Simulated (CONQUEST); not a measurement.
HfTe2 under changes of volume

One of the cells (32.358 Å³/atom); the others are scaled copies at fixed shape and fractional positions:

```xyz
6
Lattice="3.9924 0.0000 0.0000 0.0000 6.9150 0.0000 0.0000 0.0000 7.0324" Properties=species:S:1:pos:R:3 pbc="T T T"
Hf    0.0000    0.0000    0.0000
Hf    1.9962    3.4575    0.0000
Te    0.0000    2.3050    1.7391
Te    1.9962    5.7625    1.7391
Te    0.0000    4.6100    5.2933
Te    1.9962    1.1525    5.2933
```

The cell is a database's computed one.

| Property | Result |
| --- | --- |
| Program | CONQUEST 1.3 |
| Functional | PBE |
| Potentials or basis | PseudoDojo NC PBE, DZP, grid of 40 × 72 × 72 points |
| k mesh | 7 × 4 × 4 |
| Occupations | fermi-dirac, width 0.05 eV |
| Spin | no spin polarisation |

```csv
volume (Å³/atom),energy over the lowest point (meV/atom),pressure (GPa),largest force (eV/Å)
30.416,35.50,5.3,1.060
31.063,17.47,3.7,0.800
31.711,5.88,2.1,0.555
32.358,0.42,0.7,0.333
33.005,0.00,-0.4,0.116
33.652,3.91,-1.4,0.079
34.299,?,?,?
```

Question: What does the run at 34.299 Å³/atom give?

Answer: Energy over the lowest point 11.93 meV/atom; pressure -2.5 GPa; largest force 0.267 eV/Å.

Worked out: A Birch-Murnaghan fit of order 3 (a polynomial in V^(-2/3)) to the other rows has its minimum at 32.74 Å³/atom with B0 = V·E''(V) = 59 GPa and B' = 6.1 at fixed shape and positions, which overstates the stiffness. It gives 11.74 meV/atom at 34.299 Å³/atom, against the run's 11.93, and -dE/dV = -2.4 GPa, against -2.5.

Energies are extrapolated to zero smearing.

Caveats: this functional lacks dispersion, which binds the layers, so the pressure and a relaxed spacing across them are unreliable; the basis of atomic orbitals isn't converged, which shifts pressures, moduli and gaps; forces of over 1 eV/Å show positions far from the minimum, so gaps and moduli don't describe the material at rest (some runs).

Time and hardware: 7 timed runs behind this (PBE equation of state) needed 81 s to 1.8 min of wall time each (median 92 s), on one thread of Intel Xeon Platinum 8488C (Sapphire Rapids). Launch command: `Conquest`. The hosts were shared with other jobs.
